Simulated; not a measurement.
## TiO2: Si on a Ti site

Level of theory: PBE, no spin polarisation, scalar-relativistic; plane waves to 420 eV (PAW set soft_2), k-mesh 2×2×2 shifted by half a step.

The relaxed host crystal (Kohn–Sham gap 2.12 eV):

```
Ti O
1.0
    -1.89960    1.89960    4.84887
     1.89960   -1.89960    4.84887
     1.89960    1.89960   -4.84887
Ti O
2 4
Cartesian
  0.0000 0.0000 0.0000
  0.0000 1.8996 2.4244
  0.0000 1.8996 4.4268
  0.0000 0.0000 2.0024
  0.0000 1.8996 0.4220
  0.0000 0.0000 7.6953
```

Supercell of 54 atoms, rows of the matrix [[1,-2,0],[-2,1,0],[-1,-1,-3]] times the cell vectors; Si on a Ti site at (0.000, 0.000, 0.000) in fractions of the cell above. Atoms are relaxed at the host's cell.

Task: How does the lattice relax around the defect, and where do the electrons go?

Result: Distances from the Si atom (Å), by shell of the perfect crystal:

| shell | perfect crystal | relaxed, charge 0 |
| --- | --- | --- |
| 6 O | 1.96 (1.95 to 2.00) | 1.84 (1.79 to 1.86) |
| 4 Ti | 3.08 | 3.03 |

```csv
charge,gap of the cell on the mesh (eV),carriers
0,2.22,none in the bands
```

On this mesh the host's own supercell has a gap of 2.29 eV.

Formation energy of the neutral defect: 1.97 eV, taking atoms from and to the elements' standard states (no corrections for gases), so it belongs to those chemical potentials alone.

Relaxed cell at charge 0:

```
TiO2 Si_Ti charge 0
1.0
    -5.6988    5.6988   -4.8489
     5.6988   -5.6988   -4.8489
    -5.6988   -5.6988    4.8489
Si Ti O
1 17 36
Direct
  0.3333 0.0000 0.3333
  0.6675 0.6659 0.3333
  0.0014 0.9979 0.0036
  0.3355 0.6723 0.0036
  0.6610 0.9979 0.6631
  0.9992 0.3341 0.3333
  0.6675 0.3341 0.0016
  0.9992 0.6659 0.6651
  0.3355 0.3319 0.6631
  0.7438 0.2452 0.4987
  0.0882 0.9202 0.4987
  0.4131 0.2452 0.1680
  0.7504 0.9171 0.1675
  0.0833 0.2500 0.8333
  0.4162 0.5829 0.4991
  0.0882 0.5895 0.1680
  0.4162 0.9171 0.8333
  0.7504 0.5829 0.8333
  0.5276 0.0336 0.4940
  0.8811 0.7111 0.4967
  0.2062 0.0336 0.1726
  0.5447 0.7090 0.1665
  0.8788 0.0454 0.8333
  0.2091 0.3782 0.5001
  0.8811 0.3844 0.1699
  0.2091 0.7090 0.8309
  0.5447 0.3782 0.8357
  0.1492 0.8159 0.3333
  0.4607 0.4584 0.3349
  0.7932 0.7938 0.9994
  0.1296 0.4659 0.0030
  0.4611 0.7938 0.6673
  0.7902 0.1259 0.3318
  0.4607 0.1259 0.0024
  0.7902 0.4584 0.6643
  0.1296 0.1266 0.6637
  0.9490 0.4522 0.4967
  0.2997 0.1271 0.4940
  0.6222 0.4522 0.1699
  0.9552 0.1242 0.1665
  0.2879 0.4546 0.8333
  0.6244 0.7886 0.5001
  0.2997 0.8057 0.1726
  0.6244 0.1242 0.8357
  0.9552 0.7886 0.8309
  0.5175 0.1841 0.3333
  0.8750 0.8726 0.3318
  0.2067 0.2038 0.0030
  0.5395 0.8722 0.9994
  0.8674 0.2038 0.6637
  0.2075 0.5432 0.3349
  0.8750 0.5432 0.0024
  0.2075 0.8726 0.6643
  0.5395 0.5401 0.6673
```

Caveats: semilocal functionals make gaps too small, which shifts levels too; small supercell, so energies and levels can be off by tenths of an eV; the atoms kept the symmetry of the start, so a distorted state could lie lower.

Run times: 4 of the runs behind this (inputs of 6 to 54 atoms) took 5.8 s to 3.5 min of wall time each, on 8 threads of Arm Neoverse N1. Among them: PBE single point (54 atoms), 9.8 s; PBE cell relaxation (6 atoms), 24 s; PBE relaxation (54 atoms), 3.5 min. Launch command: `dft run input.yaml --threads 8 --pin off --max-ram 16384MiB --backend cpu --events-out ev --progress --plain --runs-dir out`. The times give a sense of scale, and aren't a controlled comparison. The machines were shared, so the times are rough. The program was a development build.
